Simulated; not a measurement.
**Zr$_{2}$Au: strain energy, fitted**

Zr$_{2}$Au, I4/mmm, a = 3.309 Å, c = 11.685 Å. The structure is a COD entry; whether it is the stable form wasn't checked. The program: PBE, PAW, 420 eV, Γ-centred 10×10×4 mesh on 6 atoms, Gaussian smearing 0.10 eV; no spin polarisation. Series: strain along c alone, the other axes held, atoms relaxed; x is the strain in per cent. y is the free energy over the unstrained cell, V0 = 21.318 Å³/atom.

| x (%) | y (meV/atom) |
| --- | --- |
| -4.5 | ? |
| -3.0 | 9.20 |
| -1.5 | 2.25 |
| 0.0 | 0.00 |
| 1.5 | 2.18 |
| 3.0 | 8.55 |
| 4.5 | 18.84 |

Problem. Fit y = c2 x² + c3 x³ to the other rows, turn c2 into a modulus, and predict the missing energy.

Solution. Least squares on the rows shown. y = 0.98559 x² − 0.012232 x³. In eV per unit strain² c2 is 9.856; this is C33 with relaxed ions (E = ½ C33 V0 ε²): 2 × 9.856 × 160.2 / (21.318) = 148 GPa. At x = -4.5 the fit asked for gives 21.07 meV/atom. The run gave 21.05 meV/atom, so the fit is 0.02 meV/atom too high, a small miss on the scale of the series.

Spin–orbit coupling is left out, which can shift energies with elements as heavy as these.

Wall time of the runs with 6 atoms in the input, where recorded: PBE single point, 22 s; PBE relaxation (6 runs), 21 to 62 s each. They ran on one thread (processor not recorded). This isn't a like-for-like benchmark. The program was a development build.
